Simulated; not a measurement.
The cell comes from COD entry 9004849, which wasn't checked; take it as a given geometry.

An input for Bi2TeSe2 and the output that it gave: DFT, PBE, all-electron LAPW, scalar-relativistic.

```yaml
crystal:
  lattice:
    - [2.0915012419, 1.207528805, 9.71233]
    - [-2.0915012419, 1.207528805, 9.71233]
    - [0.0, -2.41505761, 9.71233]
  atoms:
    - { symbol: Bi, position: [0.39806, 0.39806, 0.39806] }
    - { symbol: Bi, position: [0.60194, 0.60194, 0.60194] }
    - { symbol: Te, position: [0.0, 0.0, 0.0] }
    - { symbol: Se, position: [0.2116, 0.2116, 0.2116] }
    - { symbol: Se, position: [0.7884, 0.7884, 0.7884] }
kpoints:
  mp_grid: { grid: [6, 6, 6] }
  band_path:
    path:
      - [0.0, 0.0, 0.0]
      - [0.5, 0.5, 0.5]
      - [0.8230281225, 0.1769718775, 0.5]
      - [0.5, -0.1769718775, 0.1769718775]
      - [0.5, 0.0, 0.0]
      - [0.0, 0.0, 0.0]
      - [0.3384859387, -0.3384859387, 0.0]
      - [0.6615140613, 0.0, 0.3384859387]
      - [0.5, 0.0, 0.5]
    npoints: 8
scf:
  occupations: { method: fermi_dirac, width: 0.01 }
hamiltonian:
  xc: pbe
  pseudopotentials: { kind: all_electron, lapw: { basis_error: 0.001 } }
output:
  forces: true
  stress: true
  eigenvalues: true
  populations: true
  dos: { projected: true, de: 0.2, e_range: [-14, 8] }
```

Output:

```
Bi: projections on atomic orbitals take those of the free atom 1s2 2s2 2p6 3s2 3p6 3d10 4s2 4p6 4d10 4f14 5s2 5p6 5d10 6s2 6p3, of charge +0.00 (hamiltonian.pseudopotentials.projection_atoms)
Te: projections on atomic orbitals take those of the free atom 1s2 2s2 2p6 3s2 3p6 3d10 4s2 4p6 4d10 5s2 5p4, of charge +0.00 (hamiltonian.pseudopotentials.projection_atoms)
Se: projections on atomic orbitals take those of the free atom 1s2 2s2 2p6 3s2 3p6 3d10 4s2 4p4, of charge +0.00 (hamiltonian.pseudopotentials.projection_atoms)
LAPW: plane waves up to 7.418 Å⁻¹, error target 1.0e-3 eV per atom; small_component_spin mean_spin; Se in spheres of 1.386 Å, 24 of its electrons in bands, Dirac shells []; Te in spheres of 1.519 Å, 24 of its electrons in bands, Dirac shells []; Bi in spheres of 1.545 Å, 37 of its electrons in bands, Dirac shells []
Engine: dft
Pseudopotentials: kind: all_electron
Pseudopotential: Bi, LAPW, valence charge 37, Koelling and Harmon's equation, gaussian nucleus
Pseudopotential: Te, LAPW, valence charge 24, Koelling and Harmon's equation, gaussian nucleus
Pseudopotential: Se, LAPW, valence charge 24, Koelling and Harmon's equation, gaussian nucleus
Functional definition: PBE
  parameter kappa = 0.804
  parameter beta = 0.06672455060314922
  exchange = pbe_x(kappa = kappa, mu = beta*pi^2/3)
  correlation = pbe_c(beta = beta)
Crystal: 5 atoms, lattice volume = 147.174 Å³
Basis set: ecut = 209.63618193217977 eV, 989 PW (Γ), FFT grids on a1−a3, a2−a3, a3, exchange–correlation at level 2
Bands: 88, of which v1, the nominal top of the filled ones, is band 73 counted from 1 (72 counted from 0)
Symmetry: 12 space group operations
Space group: R-3m (ITA 166), of the structure as read, at distance tolerance 5.3e-5 Å
k-points: 32 of 216
Non-local potential: Bi, projectors of the file, none
Non-local potential: Te, projectors of the file, none
Non-local potential: Se, projectors of the file, none
Initial density: superposition of atomic densities (chi_scale 0.1, normalization cell, long waves of neutral atoms (reshape's long-wave potential 2.24 eV rms, cloud 2.68 Å wide))
Initial wavefunctions: plane waves of lowest kinetic energy (no species holds an atomic orbital)
Functional: x = pbe(κ = 0.804, μ = 0.2195149727645171), c = pbe(β = 0.06672455060314922)
iter 1 solved again at ethr=3.09e-3 eV; its pass at ethr=1.00e-1 eV (dr2=4.51e0 eV) is discarded
SCF iter   1: F=—  HF=-1488549.461170 eV  |F-HF|=—  |Δ(HF+E_count)|=         —  Δρ=2.56e-2  dr2=4.51e0  ethr=3.09e-3  ⟨swp⟩=2.0  Hψ=17336  notcnv=0
preconditioner: auto → Resta (q_TF=auto, 2.725 Å⁻¹)  ε∞=2.3  [insulator: Δε(μ)=1.002 eV  Ē_g=18.556 eV  σ=0.010 eV  W_gap=1.00  n_scr=44 (ndim 8)  ℏωp=21.2 eV  f_vac=0.134  D(μ)=0.00/eV (n_scr^D=0)  ε∞_Penn≈2.3]
SCF iter   2: F=—  HF=-1488549.245261 eV  |F-HF|=—  |Δ(HF+E_count)|=   2.16e-1  Δρ=1.76e-2  dr2=4.92e0  ethr=3.09e-3  ⟨swp⟩=3.0  Hψ=8441  notcnv=0
iter 3 solved again at ethr=2.31e-4 eV; its pass at ethr=3.09e-3 eV (dr2=3.37e-1 eV) is discarded
SCF iter   3: F=—  HF=-1488548.736994 eV  |F-HF|=—  |Δ(HF+E_count)|=   5.08e-1  Δρ=8.96e-3  dr2=3.37e-1  ethr=2.31e-4  ⟨swp⟩=2.0  Hψ=14109  notcnv=0
SCF iter   4: F=—  HF=-1488548.706423 eV  |F-HF|=—  |Δ(HF+E_count)|=         —  Δρ=3.30e-3  dr2=2.68e-2  ethr=2.31e-4  ⟨swp⟩=2.0  Hψ=8372  notcnv=0
the basis was enlarged: its passes take 192.5 KiB over the memory plan, 2 of 2 planned eigensolver slots
SCF iter   5: F=—  HF=-1488548.710338 eV  |F-HF|=—  |Δ(HF+E_count)|=   3.91e-3  Δρ=6.12e-4  dr2=8.65e-4  ethr=1.84e-5  ⟨swp⟩=2.0  Hψ=8737  notcnv=0
SCF iter   6: F=—  HF=-1488548.710551 eV  |F-HF|=—  |Δ(HF+E_count)|=   2.13e-4  Δρ=1.98e-4  dr2=1.67e-4  ethr=5.92e-7  ⟨swp⟩=2.9  Hψ=8623  notcnv=0
SCF iter   7: F=—  HF=-1488548.710610 eV  |F-HF|=—  |Δ(HF+E_count)|=   5.89e-5  Δρ=6.62e-5  dr2=1.00e-5  ethr=1.14e-7  ⟨swp⟩=3.0  Hψ=8362  notcnv=0
SCF iter   8: F=—  HF=-1488548.710624 eV  |F-HF|=—  |Δ(HF+E_count)|=   1.41e-5  Δρ=2.52e-5  dr2=1.44e-6  ethr=6.88e-9  ⟨swp⟩=3.0  Hψ=8562  notcnv=0
SCF iter   9: F=—  HF=-1488548.710626 eV  |F-HF|=—  |Δ(HF+E_count)|=   2.42e-6  Δρ=6.43e-6  dr2=1.65e-7  ethr=9.86e-10  ⟨swp⟩=3.0  Hψ=8664  notcnv=0
SCF iter  10: F=-1488548.710627 eV  HF=-1488548.710627 eV  |F-HF|=1.49e-8  |Δ(HF+E_count)|=   1.22e-7  Δρ=2.52e-6  dr2=2.81e-8  ethr=1.13e-10  ⟨swp⟩=3.0  Hψ=8549  notcnv=0
SCF 1 converged in 10 iterations: F = -1488548.710627 eV  dr2 = 2.81e-8
NSCF: frozen V_eff on 65 k-points
SCF converged after 10 iterations
Free energy (F): -1488548.710627 eV
Harris-Foulkes:  -1488548.710627 eV  (|F-HF|=1.49e-8)
Internal energy: -1488548.710627 eV  (E = F + TS)
E sigma→0 (E₀):  -1488548.710627 eV
Fermi energy:    12.052299 eV
--- Per-component energies (eV) ---
  E_band       = -9653.796441
  E_kinetic    = 1686723.803685
  E_xc         = -31195.069676
  E_electrostatic = -3144077.444636  (all electrons and nuclei)
  E_smearing   = -0.000000  (= −TS)
  E_closure    = 0.000000  (closes the sum)
  E_atoms      = -1488529.793607  (free atoms, spherical and without spin; not in F)
  Σ components = -1488548.710627   (vs F -1488548.710627, Δ=0.00e0)
  Basis errors (estimates in eV, not in F): energy 3.8e-4 per atom: plane waves 3.5e-4 (1.9e-4 summed), levels above the bands 0.0e0, relativity 7.1e-8, radial functions 2.9e-5, core shells 2.9e-8; eigenvalues (radial functions only) 1.6e-6; not estimated: angular momenta, meshes, grids; target (lapw.basis_error) 1.0e-3; muffin-tin radii Se 1.386 Å, Te 1.519 Å, Bi 1.545 Å
--- Forces (eV/Å), atoms counted from 1 ---
  atom   1  Bi     0.00000000    -0.00000000     1.84110975
  atom   2  Bi    -0.00000000     0.00000000    -1.84110975
  atom   3  Te    -0.00000000    -0.00000000    -0.00000000
  atom   4  Se    -0.00000000    -0.00000000     0.46872952
  atom   5  Se     0.00000000     0.00000000    -0.46872952
  max |Σ_I F_I| component: 5.78e-19 eV/Å
--- Stress (GPa, compression-positive) ---
        4.605057       0.000000       0.000000
        0.000000       4.605057       0.000000
        0.000000       0.000000       4.959474
  P = ⅓ Tr σ = 4.7232 GPa (47.232 kbar)
--- Band table (eV; the first three rows and the last of 32) ---
  k-point 0: bands = ["-195.7102", "-195.7102", "-147.6267", "-141.6283", "-141.6283", "-136.7454", "-136.7454", "-136.7428", "-136.7428", "-136.7428", "-136.7428", "-136.7426", "-136.7426", "-136.7407", "-136.7407", "-136.7406", "-136.7406", "-136.7406", "-136.7406", "-135.1859", "-135.1859", "-135.1713", "-135.1713", "-135.1713", "-135.1713", "-97.6823", "-97.6633", "-97.6633", "-79.8931", "-79.8931", "-79.8931", "-79.8931", "-79.8913", "-79.8913", "-35.3918", "-35.3916", "-35.3891", "-35.3891", "-35.3885", "-35.3885", "-35.3779", "-35.3779", "-35.3779", "-35.3779", "-25.0307", "-25.0307", "-25.0284", "-25.0074", "-25.0074", "-11.2977", "-11.2977", "-11.2926", "-11.2926", "-11.2850", "-11.2825", "-11.2778", "-11.2778", "-11.2742", "-11.2742", "-2.3908", "-1.5130", "-0.5630", "1.9242", "3.7492", "9.7471", "9.8218", "9.9058", "9.9058", "10.2648", "10.2648", "10.8545", "10.8545", "11.8056", "12.2990", "12.8200", "12.8200", "14.0809", "14.4987", "14.4987", "17.2282", "18.0216", "18.0216", "18.1032", "18.8596", "19.5776", "19.5776", "20.1624", "20.1624"]
  k-point 1: bands = ["-195.7102", "-195.7102", "-147.6267", "-141.6283", "-141.6283", "-136.7454", "-136.7454", "-136.7428", "-136.7428", "-136.7428", "-136.7428", "-136.7426", "-136.7426", "-136.7407", "-136.7407", "-136.7406", "-136.7406", "-136.7406", "-136.7406", "-135.1859", "-135.1859", "-135.1713", "-135.1713", "-135.1713", "-135.1713", "-97.6823", "-97.6633", "-97.6633", "-79.8931", "-79.8931", "-79.8931", "-79.8931", "-79.8913", "-79.8913", "-35.3917", "-35.3916", "-35.3892", "-35.3891", "-35.3885", "-35.3885", "-35.3779", "-35.3779", "-35.3778", "-35.3778", "-25.0309", "-25.0307", "-25.0281", "-25.0073", "-25.0068", "-11.3020", "-11.2961", "-11.2933", "-11.2880", "-11.2831", "-11.2807", "-11.2781", "-11.2775", "-11.2758", "-11.2731", "-2.1232", "-1.3115", "-0.3930", "1.8250", "3.3790", "8.3692", "8.7876", "9.1946", "9.2358", "10.1495", "10.5396", "10.6951", "10.7942", "11.3274", "13.3130", "13.4626", "13.4822", "14.1914", "14.6147", "15.3369", "16.3367", "17.4778", "18.4597", "19.0228", "19.5770", "19.7152", "20.0658", "20.4583", "21.0047"]
  k-point 2: bands = ["-195.7102", "-195.7102", "-147.6266", "-141.6283", "-141.6283", "-136.7454", "-136.7454", "-136.7428", "-136.7428", "-136.7428", "-136.7428", "-136.7426", "-136.7426", "-136.7407", "-136.7407", "-136.7406", "-136.7406", "-136.7406", "-136.7406", "-135.1859", "-135.1859", "-135.1713", "-135.1713", "-135.1713", "-135.1713", "-97.6823", "-97.6633", "-97.6633", "-79.8931", "-79.8931", "-79.8931", "-79.8931", "-79.8913", "-79.8913", "-35.3917", "-35.3916", "-35.3892", "-35.3891", "-35.3886", "-35.3884", "-35.3779", "-35.3778", "-35.3778", "-35.3777", "-25.0313", "-25.0308", "-25.0275", "-25.0073", "-25.0056", "-11.3123", "-11.3049", "-11.2898", "-11.2873", "-11.2824", "-11.2819", "-11.2728", "-11.2704", "-11.2686", "-11.2681", "-1.3628", "-0.8183", "-0.0062", "1.3519", "2.4494", "6.7831", "8.2394", "8.4014", "8.5424", "9.3840", "9.4314", "10.4984", "10.8110", "11.2989", "12.9870", "13.4324", "13.9386", "15.2747", "15.4282", "15.5951", "16.6748", "17.9709", "18.8604", "19.9150", "20.4622", "20.7164", "20.8334", "21.5180", "21.9833"]
  k-point 31: bands = ["-195.7102", "-195.7102", "-147.6267", "-141.6283", "-141.6283", "-136.7454", "-136.7454", "-136.7428", "-136.7428", "-136.7428", "-136.7428", "-136.7426", "-136.7426", "-136.7407", "-136.7407", "-136.7406", "-136.7406", "-136.7406", "-136.7406", "-135.1859", "-135.1859", "-135.1713", "-135.1713", "-135.1713", "-135.1713", "-97.6823", "-97.6633", "-97.6633", "-79.8931", "-79.8931", "-79.8931", "-79.8931", "-79.8913", "-79.8913", "-35.3918", "-35.3916", "-35.3891", "-35.3891", "-35.3885", "-35.3885", "-35.3779", "-35.3779", "-35.3779", "-35.3779", "-25.0307", "-25.0307", "-25.0284", "-25.0074", "-25.0074", "-11.2977", "-11.2977", "-11.2926", "-11.2926", "-11.2849", "-11.2826", "-11.2778", "-11.2778", "-11.2742", "-11.2742", "-2.2888", "-1.7993", "-0.1858", "1.5328", "4.0179", "9.1524", "9.8754", "9.8754", "10.4792", "10.4792", "10.5225", "10.6000", "10.6000", "11.3689", "12.7777", "13.0857", "13.0857", "13.7996", "14.2213", "14.2213", "17.1002", "17.8760", "17.8760", "18.5036", "19.0989", "20.3385", "20.4961", "20.4961", "20.5834"]
--- Löwdin populations: 5 sites ---
  site symbol       q [e]
     0     Bi     82.5203
     1     Bi     82.5203
     2     Te     52.1802
     3     Se     34.2945
     4     Se     34.2945
  spilling = 0.000665 (of n_electrons = 286.000000)
```

Timing: the run behind this (5 atoms in its input) took 82 s of wall time on 2 threads (processor not recorded). The program was a development build.
